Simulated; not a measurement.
# BaF2 (P6_3/mmc): notebook

One crystal, BaF2, is run at these levels: PBEsol; tasks: single point, equation of state.

All numbers are computed with an electronic-structure code; they aren't measurements. Logs are shortened: lines on timing, memory, paths and dates and some standing lists are left out, and cuts for length are marked.

### Step 1. Starting point

The structure is hexagonal, space group P6_3/mmc (No. 194). The conventional cell has a = 4.455 Å, b = 4.455 Å, c = 6.217 Å, α = 90.00°, β = 90.00°, γ = 120.00°. Ba (site symmetry -6m2) is surrounded by 3 F at 2.57 Å. F (site symmetry -6m2) is surrounded by 3 Ba at 2.57 Å. F (site symmetry -3m) is surrounded by 6 Ba at 3.01 Å and 8 F at 3.01 to 3.11 Å.

The cell comes from a database or a generator and needn't be the stable form of this composition.

### Step 2. Single point, PBEsol, 16.74 Å³/atom (volume scaled by 0.94)

input.yaml

```yaml
crystal:
  lattice:
    - [4.3644386094, 0.0, 0.0]
    - [-2.1822193047, 3.7797147091, 0.0]
    - [0.0, 0.0, 6.0897635745]
  atoms:
    - { symbol: Ba, position: [0.6666666667, 0.3333333333, 0.75] }
    - { symbol: Ba, position: [0.3333333333, 0.6666666667, 0.25] }
    - { symbol: F, position: [0.3333333333, 0.6666666667, 0.75] }
    - { symbol: F, position: [0.6666666667, 0.3333333333, 0.25] }
    - { symbol: F, position: [0.0, 0.0, 0.0] }
    - { symbol: F, position: [0.0, 0.0, 0.5] }
hamiltonian:
  xc: pbesol
  pseudopotentials: { kind: paw }
kpoints:
  mp_grid: { grid: [6, 6, 4] }
scf:
  occupations: { method: fermi_dirac, width: 0.05 }
output:
  forces: true
  stress: true
  eigenvalues: true
```

Potentials or basis: built-in PAW.

Started as:

```console
$ dft run input.yaml --threads 2 --pin off --max-ram 5632MiB --backend cpu --events-out ev --progress --plain --runs-dir out
```

The log of the run:

```text
Warning: RAYON_NUM_THREADS=2 ignored (pool sized by the plan → 2); use --threads N
Engine: dft, x86_64-unknown-linux-gnu
Pseudopotentials: kind: paw
Pseudopotential: Ba, paw, valence charge 10, recommended cutoff 420 eV (normal), Ba.paw
Pseudopotential: F, paw, valence charge 7, recommended cutoff 420 eV (normal), F.paw
Functional definition: PBEsol
  exchange = pbesol_x
  correlation = pbesol_c
Crystal: 6 atoms, lattice volume = 100.459 Å³
Basis set: ecut = 420 eV, 1983 PW (Γ), exchange–correlation on 60×60×90 points (8 copies of the dense FFT grid, shifted against one another)
Bands: 30, of which v1, the nominal top of the filled ones, is band 24 counted from 1 (23 counted from 0)
Symmetry: 24 space group operations
Space group: P63/mmc (ITA 194), of the structure as read, at distance tolerance 4.6e-5 Å
k-points: 21 of 144
Non-local potential: Ba, projectors of the file, l = 0: 3, l = 1: 2, l = 2: 2, l = 3: 2
Non-local potential: F, projectors of the file, l = 0: 2, l = 1: 2, l = 2: 1
PAW form: soft (Blöchl's): semilocal exchange-correlation on the pseudo side does not see the compensation charge
PAW frozen core: Ba, regenerated for the run's functional, and the local potential with it (the file was generated under x = pbe(κ = 0.804, μ = 0.2195149727645171), c = pbe(β = 0.06672455060314922))
PAW frozen core: F, regenerated for the run's functional, and the local potential with it (the file was generated under x = pbe(κ = 0.804, μ = 0.2195149727645171), c = pbe(β = 0.06672455060314922))
PAW one-centre angular grid: Ba, 194 points (default); XC on 64 Gauss nodes
PAW one-centre angular grid: F, 110 points (default); XC on 64 Gauss nodes
Initial density: superposition of atomic densities (neutral atoms: chi_scale 0, normalization atom), corrected by the library's trained network
Initial wavefunctions: pseudopotential atomic-orbital guess
Functional: x = pbesol(κ = 0.804, μ = 0.12345679012345678), c = pbesol(β = 0.046)
SCF iter   1: F=—  HF=-14938.563125 eV  |F-HF|=—  |Δ(HF+E_count)|=         —  Δρ=1.32e-2  dr2=1.12e-1  ethr=1.77e-3  ⟨swp⟩=8.1  Hψ=3396  notcnv=0
preconditioner: auto → Resta (q_TF=auto, 2.412 Å⁻¹)  ε∞=3.5  [insulator: Δε(μ)=5.845 eV  Ē_g=16.202 eV  σ=0.050 eV  W_gap=1.00  n_scr=22 (ndim 8)  ℏωp=25.7 eV  f_vac=0.000  D(μ)=0.00/eV (n_scr^D=0)  ε∞_Penn≈3.5]
SCF iter   2: F=—  HF=-14938.531415 eV  |F-HF|=—  |Δ(HF+E_count)|=   3.17e-2  Δρ=2.73e-3  dr2=2.96e-3  ethr=2.33e-4  ⟨swp⟩=2.2  Hψ=1350  notcnv=0  defer=35
SCF iter   3: F=—  HF=-14938.531036 eV  |F-HF|=—  |Δ(HF+E_count)|=   3.79e-4  Δρ=8.67e-4  dr2=5.41e-4  ethr=6.17e-6  ⟨swp⟩=2.0  Hψ=1014  notcnv=0  defer=14
automatic band count: iteration 3 solves 29 bands in place of 30: the levels show a gap, and the empty bands left out lie too high to hold charge; the band table lists the bands solved (type scf.n_extra_bands for more)
SCF iter   4: F=—  HF=-14938.531248 eV  |F-HF|=—  |Δ(HF+E_count)|=   2.12e-4  Δρ=4.82e-4  dr2=1.41e-4  ethr=1.13e-6  ⟨swp⟩=3.0  Hψ=1099  notcnv=0  defer=14
SCF iter   5: F=—  HF=-14938.531225 eV  |F-HF|=—  |Δ(HF+E_count)|=   2.31e-5  Δρ=8.35e-5  dr2=4.20e-6  ethr=2.93e-7  ⟨swp⟩=2.1  Hψ=853  notcnv=0  defer=14
SCF iter   6: F=—  HF=-14938.531223 eV  |F-HF|=—  |Δ(HF+E_count)|=   1.89e-6  Δρ=4.85e-5  dr2=1.45e-6  ethr=8.75e-9  ⟨swp⟩=2.0  Hψ=1057  notcnv=0  defer=14
SCF iter   7: F=—  HF=-14938.531223 eV  |F-HF|=—  |Δ(HF+E_count)|=   2.53e-7  Δρ=1.30e-5  dr2=1.08e-7  ethr=3.01e-9  ⟨swp⟩=2.0  Hψ=840  notcnv=0  defer=14
SCF iter   8: F=-14938.531223 eV  HF=-14938.531223 eV  |F-HF|=5.69e-10  |Δ(HF+E_count)|=   1.49e-8  Δρ=1.36e-6  dr2=1.13e-9  ethr=2.08e-10  ⟨swp⟩=7.6  Hψ=2606  notcnv=0
SCF 1 converged in 8 iterations: F = -14938.531223 eV  dr2 = 1.13e-9
SCF converged after 8 iterations
Free energy (F): -14938.531223 eV
Harris-Foulkes:  -14938.531223 eV  (|F-HF|=5.69e-10)
Internal energy: -14938.531223 eV  (E = F + TS)
E sigma→0 (E₀):  -14938.531223 eV
Fermi energy:    8.749859 eV
--- Per-component energies (eV) ---
  E_band       = -117.577685
  E_kinetic    = 1164.742894
  E_local      = -2636.472423  (includes V_loc(G=0)·N_el)
  E_nonlocal   = 411.268279
  E_hartree    = 980.474582
  E_xc         = -652.041065
  E_vxc        = -681.742170  (∫ρ·V_xc dr)
  E_paw        = -11054.795343  (= ΣΔE_a)
  E_vpaw       = -336.333337  (= ΣTr[D̂ρ^β])
  E_aug_tail   = 0.008128  (compensation charges beyond the density's cutoff)
  E_ewald      = -3152.188913
  E_core_change = 0.472637  (= ΣΔE_core)
  E_smearing   = -0.000000  (= −TS)
  E_closure    = -0.000000  (closes the sum)
  Σ components = -14938.531223   (vs F -14938.531223, Δ=0.00e0)
--- Forces (eV/Å), atoms counted from 1 ---
  atom   1  Ba     0.00000000     0.00000000     0.00000000
  atom   2  Ba    -0.00000000    -0.00000000    -0.00000000
  atom   3  F     -0.00000000    -0.00000000    -0.00000000
  atom   4  F     -0.00000000     0.00000000     0.00000000
  atom   5  F     -0.00000000     0.00000000     0.00000000
  atom   6  F     -0.00000000    -0.00000000     0.00000000
  max |Σ_I F_I| component: 3.70e-17 eV/Å
--- Stress (GPa, compression-positive) ---
       -0.870185       0.000000       0.000000
        0.000000      -0.870185       0.000000
        0.000000       0.000000      -0.984729
  P = ⅓ Tr σ = -0.9084 GPa (-9.084 kbar)
--- Band table (eV; the first three rows and the last of 21) ---
  k-point 0: bands = ["-18.3387", "-18.0121", "-14.4084", "-14.2568", "-13.3533", "-13.3434", "-3.9019", "-3.2982", "-3.2982", "-3.0296", "-3.0296", "-2.7758", "3.0469", "3.0469", "3.7308", "3.7794", "3.7794", "4.2115", "4.2699", "4.7134", "4.7134", "5.4580", "5.4580", "5.6944", "11.8600", "12.6325", "12.6325", "14.1770", "14.2223"]
  k-point 1: bands = ["-18.2924", "-18.0614", "-14.3916", "-14.2837", "-13.3481", "-13.3418", "-3.7154", "-3.2590", "-3.2590", "-3.0689", "-3.0689", "-2.9082", "3.1070", "3.1070", "3.5896", "3.5896", "3.6411", "3.9926", "4.4724", "4.9003", "4.9003", "5.3903", "5.3903", "5.4501", "12.6726", "13.0204", "13.0204", "14.3804", "14.4212"]
  k-point 2: bands = ["-18.1785", "-18.1785", "-14.3427", "-14.3427", "-13.3417", "-13.3417", "-3.2857", "-3.2857", "-3.1640", "-3.1640", "-3.1640", "-3.1640", "3.2970", "3.2970", "3.2970", "3.2970", "3.6817", "3.6817", "4.9307", "4.9307", "5.1909", "5.1909", "5.1909", "5.1909", "14.0097", "14.0097", "14.0097", "14.0097", "14.5097"]
  k-point 20: bands = ["-17.9326", "-17.9326", "-14.7298", "-14.7298", "-13.4052", "-13.4052", "-3.5317", "-3.5317", "-3.4288", "-3.4288", "-2.6433", "-2.6433", "3.0637", "3.0637", "3.4987", "3.4987", "4.5928", "4.5928", "4.9917", "4.9917", "5.1056", "5.1056", "5.1207", "5.1207", "13.3978", "13.3978", "13.7642", "13.7642", "14.6132"]
```

It took 1.3 s on 2 threads of Intel Xeon 6975P-C (Granite Rapids), shared host; peak memory 0.44 GiB.

What came out:

- Free energy: -14938.5312 eV
- Pressure: -0.9 GPa
- Band gap on the k mesh: 6.05 eV, indirect (least direct gap 6.17 eV)

Caveat: the pressure holds a Pulay correction of +0.5 GPa for the finite cutoff; spin-orbit coupling is left out, which moves the levels of the heavy elements; the PAW data sets come from PBE, with cores solved anew for the run's functional, which leaves a small shift of forces and pressure.

### Step 3. Single point, PBEsol, 17.10 Å³/atom (volume scaled by 0.96)

input.yaml: that of step 2 with these lines changed.

```diff
@@ -2,5 +2,5 @@
   lattice:
-    - [4.3644386094, 0.0, 0.0]
-    - [-2.1822193047, 3.7797147091, 0.0]
-    - [0.0, 0.0, 6.0897635745]
+    - [4.3951751052, 0.0, 0.0]
+    - [-2.1975875526, 3.8063332953, 0.0]
+    - [0.0, 0.0, 6.1326506465]
   atoms:
```

Potentials or basis: built-in PAW.

Started as:

```console
$ dft run input.yaml --threads 2 --pin off --max-ram 5632MiB --backend cpu --events-out ev --progress --plain --runs-dir out
```

Run time: 1.1 s. Hardware: 2 threads of Intel Xeon 6975P-C (Granite Rapids), shared host; peak memory 0.44 GiB.

It converged, with:

```yaml
Free_energy: -14938.5097 eV
Pressure: -2.2 GPa
Band_gap_on_the_k_mesh: 6.00 eV, indirect (least direct gap 6.04 eV)
```

Caveat: the pressure holds a Pulay correction of +0.5 GPa for the finite cutoff; spin-orbit coupling is left out, which moves the levels of the heavy elements; the PAW data sets come from PBE, with cores solved anew for the run's functional, which leaves a small shift of forces and pressure.

### Step 4. Single point, PBEsol, 17.46 Å³/atom (volume scaled by 0.98)

input.yaml: that of step 3 with these lines changed.

```diff
@@ -2,5 +2,5 @@
   lattice:
-    - [4.3951751052, 0.0, 0.0]
-    - [-2.1975875526, 3.8063332953, 0.0]
-    - [0.0, 0.0, 6.1326506465]
+    - [4.4254876156, 0.0, 0.0]
+    - [-2.2127438078, 3.8325846993, 0.0]
+    - [0.0, 0.0, 6.1749461254]
   atoms:
```

Started as:

```console
$ dft run input.yaml --threads 2 --pin off --max-ram 5632MiB --backend cpu --events-out ev --progress --plain --runs-dir out
```

Wall time 1.2 s (2 threads of Intel Xeon 6975P-C (Granite Rapids), shared host); peak memory 0.45 GiB.

The run converged. Its results:

| Property | Result |
| --- | --- |
| Free energy | -14938.4722 eV |
| Pressure | -3.4 GPa |
| Band gap on the k mesh | 5.92 eV, direct |

Caveat: the pressure holds a Pulay correction of +0.5 GPa for the finite cutoff; spin-orbit coupling is left out, which moves the levels of the heavy elements; the PAW data sets come from PBE, with cores solved anew for the run's functional, which leaves a small shift of forces and pressure.

### Step 5. Single point, PBEsol, 17.81 Å³/atom

input.yaml: that of step 4 with these lines changed.

```diff
@@ -2,5 +2,5 @@
   lattice:
-    - [4.4254876156, 0.0, 0.0]
-    - [-2.2127438078, 3.8325846993, 0.0]
-    - [0.0, 0.0, 6.1749461254]
+    - [4.455390466, 0.0, 0.0]
+    - [-2.227695233, 3.8584813274, 0.0]
+    - [0.0, 0.0, 6.21667]
   atoms:
```

Started as:

```console
$ dft run input.yaml --threads 2 --pin off --max-ram 5632MiB --backend cpu --events-out ev --progress --plain --runs-dir out
```

Run time: 1.2 s. Hardware: 2 threads of Intel Xeon 6975P-C (Granite Rapids), shared host; peak memory 0.44 GiB.

The run converged. Its results:

```
Free energy            : -14938.4191 eV
Pressure               : -4.5 GPa
Band gap on the k mesh : 5.80 eV, direct
```

Caveat: the pressure holds a Pulay correction of +0.5 GPa for the finite cutoff; spin-orbit coupling is left out, which moves the levels of the heavy elements; the PAW data sets come from PBE, with cores solved anew for the run's functional, which leaves a small shift of forces and pressure.

### Step 6. Single point, PBEsol, 18.17 Å³/atom (volume scaled by 1.02)

input.yaml: that of step 5 with these lines changed.

```diff
@@ -2,5 +2,5 @@
   lattice:
-    - [4.455390466, 0.0, 0.0]
-    - [-2.227695233, 3.8584813274, 0.0]
-    - [0.0, 0.0, 6.21667]
+    - [4.484897223, 0.0, 0.0]
+    - [-2.2424486115, 3.8840349286, 0.0]
+    - [0.0, 0.0, 6.2578411998]
   atoms:
```

Potentials or basis: built-in PAW.

Started as:

```console
$ dft run input.yaml --threads 2 --pin off --max-ram 5632MiB --backend cpu --events-out ev --progress --plain --runs-dir out
```

Wall time 2.1 s (2 threads of Intel Xeon 6975P-C (Granite Rapids), shared host); peak memory 0.44 GiB.

The run converged. Its results:

* Free energy: -14938.3531 eV
* Pressure: -5.4 GPa
* Band gap on the k mesh: 5.69 eV, direct

Caveat: the pressure holds a Pulay correction of +0.5 GPa for the finite cutoff; spin-orbit coupling is left out, which moves the levels of the heavy elements; the PAW data sets come from PBE, with cores solved anew for the run's functional, which leaves a small shift of forces and pressure.

### Step 7. Single point, PBEsol, 18.52 Å³/atom (volume scaled by 1.04)

input.yaml: that of step 6 with these lines changed.

```diff
@@ -2,5 +2,5 @@
   lattice:
-    - [4.484897223, 0.0, 0.0]
-    - [-2.2424486115, 3.8840349286, 0.0]
-    - [0.0, 0.0, 6.2578411998]
+    - [4.5140207483, 0.0, 0.0]
+    - [-2.2570103742, 3.9092566413, 0.0]
+    - [0.0, 0.0, 6.2984776709]
   atoms:
```

Started as:

```console
$ dft run input.yaml --threads 2 --pin off --max-ram 5632MiB --backend cpu --events-out ev --progress --plain --runs-dir out
```

It took 1.2 s on 2 threads of Intel Xeon 6975P-C (Granite Rapids), shared host; peak memory 0.45 GiB.

The run converged. Its results:

| Quantity | Value |
| --- | --- |
| Free energy | -14938.2761 eV |
| Pressure | -6.2 GPa |
| Band gap on the k mesh | 5.57 eV, direct |

Caveat: the pressure holds a Pulay correction of +0.5 GPa for the finite cutoff; spin-orbit coupling is left out, which moves the levels of the heavy elements; the PAW data sets come from PBE, with cores solved anew for the run's functional, which leaves a small shift of forces and pressure.

### Step 8. Single point, PBEsol, 18.88 Å³/atom (volume scaled by 1.06)

input.yaml: that of step 7 with these lines changed.

```diff
@@ -2,5 +2,5 @@
   lattice:
-    - [4.5140207483, 0.0, 0.0]
-    - [-2.2570103742, 3.9092566413, 0.0]
-    - [0.0, 0.0, 6.2984776709]
+    - [4.542773248, 0.0, 0.0]
+    - [-2.271386624, 3.9341570365, 0.0]
+    - [0.0, 0.0, 6.3385964448]
   atoms:
```

Started as:

```console
$ dft run input.yaml --threads 2 --pin off --max-ram 5632MiB --backend cpu --events-out ev --progress --plain --runs-dir out
```

Run time: 1.2 s. Hardware: 2 threads of Intel Xeon 6975P-C (Granite Rapids), shared host; peak memory 0.45 GiB.

Results (log left out):

| Property | Result |
| --- | --- |
| Free energy | -14938.1888 eV |
| Pressure | -6.9 GPa |
| Band gap on the k mesh | 5.47 eV, direct |

Caveat: the pressure holds a Pulay correction of +0.5 GPa for the finite cutoff; spin-orbit coupling is left out, which moves the levels of the heavy elements; the PAW data sets come from PBE, with cores solved anew for the run's functional, which leaves a small shift of forces and pressure.

### Step 9. Equation of state, PBEsol

Potentials or basis: built-in PAW.

No new run: the results of the series are fitted here.

Results:

- Equilibrium volume: 16.53 Å³/atom (rough: see the caveat)
- Bulk modulus at fixed shape and positions: 72 GPa (rough)

Energy against volume, from the lowest point:
```csv
volume (Å³/atom),energy (meV/atom)
16.743,0.00
17.099,3.59
17.456,9.84
17.812,18.68
18.168,29.69
18.524,42.52
18.881,57.08
```

Caveat: the minimum lies near or beyond the end of the volumes run; the cell was scaled at fixed shape and fractional positions, which overstates the stiffness of a crystal with free parameters, most of all of layers and chains.
